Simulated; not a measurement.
# TaV₂: computed properties

These are results of DFT PBE, scalar-relativistic, plane waves, PAW, not measurements.

Settings: cutoff 420 eV, Γ-centred mesh 8×8×8 on the computed 6-atom cell, Gaussian smearing of 0.10 eV; no spin polarisation.

The structure is relaxed at this level of theory with its symmetry kept. Whether it is the stable form of this composition wasn't checked.

```cif
data_structure
_symmetry_space_group_name_H-M 'Fd-3m:1'
_symmetry_Int_Tables_number 227
_cell_length_a 7.1333
_cell_length_b 7.1333
_cell_length_c 7.1333
_cell_angle_alpha 90.000
_cell_angle_beta 90.000
_cell_angle_gamma 90.000
_cell_volume 362.97
loop_
_atom_site_label
_atom_site_type_symbol
_atom_site_symmetry_multiplicity
_atom_site_Wyckoff_symbol
_atom_site_fract_x
_atom_site_fract_y
_atom_site_fract_z
_atom_site_occupancy
Ta1 Ta 8 a 0.50000 0.00000 0.50000 1
V1 V 16 d 0.12500 0.62500 0.12500 1
```

```
Space group                                                       : Fd-3m (No. 227)
Volume per atom                                                   : 15.12 Å³
Formation energy from the elements' standard states (uncorrected) : -0.110 eV/atom
Kohn–Sham band gap                                                : none (metal)
Density of states at the Fermi level                              : 13.77 states/eV per cell
Löwdin character within 0.5 eV of the Fermi level                 : V 3d 64 %, Ta 5d 20 %, unprojected 7 %
Bader charges (e)                                                 : Ta (2 in the cell) 0.13, V (4 in the cell) -0.07
```

Spin-orbit coupling is left out, which matters for the bands of heavy elements.

A ferromagnetic start lost its moments in a first run, so spin was left out; other magnetic orders weren't tried.

Time and hardware: 3 timed runs behind this took 4.7 to 52 s of wall time each, on one thread (processor not recorded). Among them: PBE single point, 52 s. The program was a development build.
